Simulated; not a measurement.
TlBiSe2:

```
Bi Tl Se
1.0
     2.14116    1.23620    7.58498
    -2.14116    1.23620    7.58498
     0.00000   -2.47240    7.58498
Bi Tl Se
1 1 2
Direct
  0.00000 0.00000 0.00000
  0.50000 0.50000 0.50000
  0.26120 0.26120 0.26120
  0.73880 0.73880 0.73880
```

The cell comes from a database or a generator and needn't be the stable form of this composition.

- Program: an electronic-structure code
- Task: relaxation of cell and atoms
- Functional: PBEsol
- Potentials or basis: built-in PAW
- Cutoff: 420 eV (not typed: the program's choice for these potentials)
- k mesh: 7 × 7 × 7
- Occupations: fermi-dirac, width 0.05 eV
- Spin: no spin polarisation

At the start: volume 30.12 Å³/atom.

Q: Where does the relaxation end?

A: It ends after 6 steps and the volume is 28.74 Å³/atom (-4.6 %); space group R-3m (No. 166, to 0.05 Å).

Step by step:
```
step  energy change (eV)  largest force (eV/Å)  volume (Å³)
   1              0.0000                0.0439       120.46
   2             -0.0249                0.1909       115.00
   3             -0.0315                0.0214       115.02
   4             -0.0327                0.0020       115.08
   5             -0.0328                0.0003       114.95
   6             -0.0320                0.0004       114.95
```

Final structure:
```
Bi Tl Se
1.0
     2.11951    1.22370    7.38688
    -2.11951    1.22370    7.38688
     0.00000   -2.44740    7.38688
Bi Tl Se
1 1 2
Direct
  0.00000 0.00000 0.00000
  0.50000 0.50000 0.50000
  0.25907 0.25907 0.25907
  0.74093 0.74093 0.74093
```

Caveat: the plane-wave basis is chosen anew once the cell has moved, so the energies of steps on either side of that aren't comparable; the PAW data sets come from PBE, with cores solved anew for the run's functional, which leaves a small shift of forces and pressure.

Timing: the PBEsol cell relaxation behind this (4 atoms in its input) took 40 s on 2 threads of AMD EPYC 7R43 (Zen 3), with a peak memory of 0.57 GiB. Command: `dft run input.yaml --threads 2 --pin off --max-ram 5632MiB --backend cpu --events-out ev --progress --plain --runs-dir out`. The host was shared, and the program was a development build.
